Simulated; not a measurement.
# BaF₂, one cell by several methods

```
Ba F
1.0
     0.00000    3.11287    3.11287
     3.11287    0.00000    3.11287
     3.11287    3.11287    0.00000
Ba F
1 2
Direct
  0.00000 0.00000 0.00000
  0.25000 0.25000 0.25000
  0.75000 0.75000 0.75000
```

Atoms are numbered in the order listed.

Structure from Materials Project entry mp-1029 (possibly hypothetical), not relaxed further.

No spin–orbit coupling, which matters for the heavy atoms here.

All numbers are computed: DFT, r2SCAN, PAW with the program's default frozen-core files, scalar-relativistic; DFT, r2SCAN, all-electron PAW with datasets made for the crystal, scalar-relativistic; DFT, r2SCAN, all-electron LAPW, scalar-relativistic.

For PAW: a Γ-centred 8×8×8 k mesh, Fermi–Dirac smearing of 0.02 eV, cutoff 500 eV, no spin polarisation; the PAW files were made with PBE, and the program remakes their frozen cores for this functional. The crystal-made all-electron datasets (AE datasets) take a cutoff of 300 eV at this cell. LAPW targets a basis error of 0.5 meV/atom. The runs share mesh, smearing and spin set-up. Plane-wave (PAW) pressures include the program's estimate of the Pulay term.

Stress and pressure are positive in compression.

Levels count from the top of the valence band.

| quantity | PAW | AE datasets | LAPW |
| --- | --- | --- | --- |
| pressure (GPa) | -0.88 | -0.89 | -0.89 |
| band gap (eV) | 7.348 | 7.346 | 7.346 |
| highest filled level at L (eV) | -0.175 | -0.175 | -0.175 |
| lowest empty level at L (eV) | 9.863 | 9.862 | 9.863 |
| highest filled level at K (eV) | -0.164 | -0.164 | -0.164 |
| lowest empty level at K (eV) | 7.991 | 7.990 | 7.990 |
| highest filled level at U (eV) | -0.164 | -0.164 | -0.164 |
| lowest empty level at U (eV) | 7.991 | 7.990 | 7.990 |

Timing: 3 timed runs behind this (inputs of 3 atoms) took 19 to 28 s of wall time each, on one thread (processor not recorded). The program was a development build.
